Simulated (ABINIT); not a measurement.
Crystal: MoPt.

```xyz
2
Lattice="2.8215 0.0000 0.0000 -1.4107 2.4435 0.0000 0.0000 0.0000 4.5271" Properties=species:S:1:pos:R:3 pbc="T T T"
Pt    0.0000    1.6290    2.2635
Mo    1.4107    0.8145    0.0000
```

The cell comes from a database or a generator and needn't be the stable form of this composition.

- Program: ABINIT 10.8.3 (patched build)
- Task: relaxation of cell and atoms
- Functional: WC
- Potentials or basis: JTH PAW PBE v2.0
- Cutoff: 517 eV
- k mesh: 11 × 11 × 6
- Occupations: fermi-dirac, width 0.05 eV
- Spin: no spin polarisation

At the start: pressure -8.2 GPa; volume 15.61 Å³/atom.

Q: Where does the relaxation end?

A: Over 5 steps the energy falls by 12.5 meV/atom and the volume is 15.14 Å³/atom (-3.0 %); space group P-6m2 (No. 187, to 0.05 Å).

The path:
| step | energy change (eV) | largest force (eV/Å) | pressure (GPa) | volume (Å³) |
| --- | --- | --- | --- | --- |
| 1 | 0.0000 | 0.0000 | -8.21 | 31.21 |
| 2 | -0.0240 | 0.0000 | -1.48 | 30.43 |
| 3 | -0.0249 | 0.0000 | 0.09 | 30.27 |
| 4 | -0.0250 | 0.0000 | 0.08 | 30.27 |
| 5 | -0.0250 | 0.0000 | 0.00 | 30.27 |

Final structure:
```yaml
crystal:
  lattice:
    - [2.78887, 0.00000, 0.00000]
    - [-1.39443, 2.41523, 0.00000]
    - [0.00000, 0.00000, 4.49422]
  atoms:
    - { symbol: Pt, position: [0.33333, 0.66667, 0.50000] }
    - { symbol: Mo, position: [0.66667, 0.33333, 0.00000] }
```

Caveat: the PAW data sets were made with another functional, which shifts forces and pressure a little.

Cost: the WC cell relaxation behind this (2 atoms in its input) took 3.8 min on one thread of Arm Neoverse V1. The command was `abinit run.abi > log 2>&1`. The host was shared with other jobs.
